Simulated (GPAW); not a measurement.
The system is SnS2 (Berndtite-2T).

```
Sn S
1.0
     3.63900    0.00000    0.00000
    -1.81950    3.15147    0.00000
     0.00000    0.00000    5.86800
Sn S
1 2
Direct
  0.00000 0.00000 0.00000
  0.66667 0.33333 0.75000
  0.33333 0.66667 0.25000
```

Base run:

| Property | Result |
| --- | --- |
| Program | GPAW 26.7.0 |
| Functional | LDA |
| Potentials or basis | the program's PAW data sets (release 1.2.1) made for this functional |
| Cutoff | 500 eV |
| Basis | pw |
| k mesh | 7 × 7 × 4 |
| Occupations | fermi-dirac, width 0.01 eV |
| Spin | no spin polarisation |

Its results: band gap on the k mesh 1.28 eV, indirect (least direct gap 1.73 eV); pressure -1.3 GPa; largest force 0.036 eV/Å.

Task: The run is repeated on the same cell with these changes: functional from LDA to AM05; potentials or basis from the program's PAW data sets (release 1.2.1) made for this functional to PAW data sets generated in the run's folder for this functional. What comes out?

Result: Band gap on the k mesh 1.42 eV, indirect (least direct gap 1.89 eV); pressure 0.9 GPa; largest force 0.031 eV/Å.

Caveats: the cutoff is short for stress and forces, so pressures can be off by a GPa or more; spin-orbit coupling is left out, which moves the levels of the heavy elements; an odd mesh through Γ misses points on the zone boundary, where band edges often lie; this functional lacks dispersion, which binds the layers, so the pressure and a relaxed spacing across them are unreliable (some runs).

Wall times with 3 atoms in the input: LDA single point, 14 s; AM05 single point, 18 s. They ran on one thread of Arm Neoverse V2. Each time covers all that its run computed. The hosts were shared with other jobs.
